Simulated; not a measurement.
## A series in space group P6_3mc

All 3 crystals share space group P6_3mc (No. 186) and the same kinds of sites, 4 atoms in the primitive cell. They are database entries and needn't be the stable phases. The set is a selection: crystals with gaps under 0.25 eV or edges off the refined points were left out. Cells are relaxed by PAW under the functional.

Quantity: Kohn-Sham band edges (the gap between refined extrema, the direct gap on the fine mesh). Level: PBEsol, all-electron LAPW, scalar-relativistic.

| crystal | cell (conventional) | fine k mesh | smearing (eV) |
| --- | --- | --- | --- |
| CuI | a = 4.188, c = 6.895 Å | 10×10×6 | none |
| AgI | a = 4.559, c = 7.454 Å | 8×8×6 | none |
| MgSe | a = 4.219, c = 6.785 Å | 10×10×6 | none |

**Question.** Rank them by electron conductivity mass, lowest first.
A. AgI
B. CuI
C. MgSe

**Answer.** B (0.144 mₑ), A (0.154 mₑ), C (0.186 mₑ).

All values:

| crystal | gap (eV) | least direct gap (eV) | electron conductivity mass (mₑ) | ε∞ without local fields (PAW) |
| --- | --- | --- | --- | --- |
| CuI | 1.22 | 1.22 | 0.144 | 7.03 |
| AgI | 1.23 | 1.23 | 0.154 | 5.95 |
| MgSe | 2.52 | 2.52 | 0.186 | 5.24 |

Keep in mind: no spin-orbit coupling on heavy atoms; semilocal gaps are low, and light masses and ε∞ follow the gap.

Cost: 9 timed runs behind this (inputs of 4 atoms) took 13 s to 6.4 min of wall time each (median 2.1 min), on 2 threads of various AMD EPYC and Intel Xeon processors. Launch command: `dft run input.yaml --threads 2 --pin off --max-ram 6144MiB --backend cpu --events-out ev --progress --plain --runs-dir out`. The hosts were shared, so the times are rough. The program was a development build.
